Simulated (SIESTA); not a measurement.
Crystal: HgS.

```
Hg S
1.0
     0.00000    2.79076    2.79076
     2.79076    0.00000    2.79076
     2.79076    2.79076    0.00000
Hg S
1 1
Direct
  0.00000 0.00000 0.00000
  0.50000 0.50000 0.50000
```

Measurements of this composition are mostly on another form, of space group No. 152.

- Program: SIESTA 5.4.2
- Task: relaxation of cell and atoms
- Functional: LDA
- Potentials or basis: PseudoDojo 0.4 standard (LDA files)
- Basis: DZP (energy shift 0.002 Ry)
- Grid cutoff: 800 Ry
- Energy shift: 0.002 Ry
- k mesh: 8 × 8 × 8
- Occupations: fermi-dirac, width 0.05 eV
- Spin: no spin polarisation

At the start: pressure -7.0 GPa; volume 21.74 Å³/atom.

Q: How do energy, volume and symmetry change on relaxing?

A: Over 7 steps the energy falls by 45.9 meV/atom and the volume is 19.82 Å³/atom (-8.8 %); space group Fm-3m (No. 225, to 0.05 Å).

The path:
| step | energy change (eV) | largest force (eV/Å) | pressure (GPa) | volume (Å³) |
| --- | --- | --- | --- | --- |
| 1 | 0.0000 | 0.0000 | -6.95 | 43.47 |
| 2 | -0.0087 | 0.0000 | -6.66 | 43.27 |
| 3 | -0.0910 | 0.0000 | 0.92 | 39.29 |
| 4 | -0.0915 | 0.0000 | -0.50 | 39.86 |
| 5 | -0.0918 | 0.0000 | 0.25 | 39.55 |
| 6 | -0.0918 | 0.0000 | -0.12 | 39.70 |
| 7 | -0.0919 | 0.0000 | 0.05 | 39.64 |

Final structure:
```cif
data_structure
_symmetry_space_group_name_H-M 'P 1'
_symmetry_Int_Tables_number 1
_cell_length_a 3.8271
_cell_length_b 3.8271
_cell_length_c 3.8271
_cell_angle_alpha 60.000
_cell_angle_beta 60.000
_cell_angle_gamma 60.000
_cell_volume 39.64
loop_
_atom_site_label
_atom_site_type_symbol
_atom_site_fract_x
_atom_site_fract_y
_atom_site_fract_z
_atom_site_occupancy
Hg1 Hg 0.00000 0.00000 0.00000 1
S1 S 0.50000 0.50000 0.50000 1
```

Caveat: semicore shells carry a single zeta, which can move pressures by several GPa and volumes by a few percent; the basis of atomic orbitals isn't converged, which shifts pressures, moduli and gaps.

The LDA cell relaxation behind this (2 atoms in its input) needed 74 s on one thread of Arm Neoverse V2. Launch command: `siesta HgS.fdf > HgS.out 2>&1`. The host was shared with other jobs, which can slow a run.
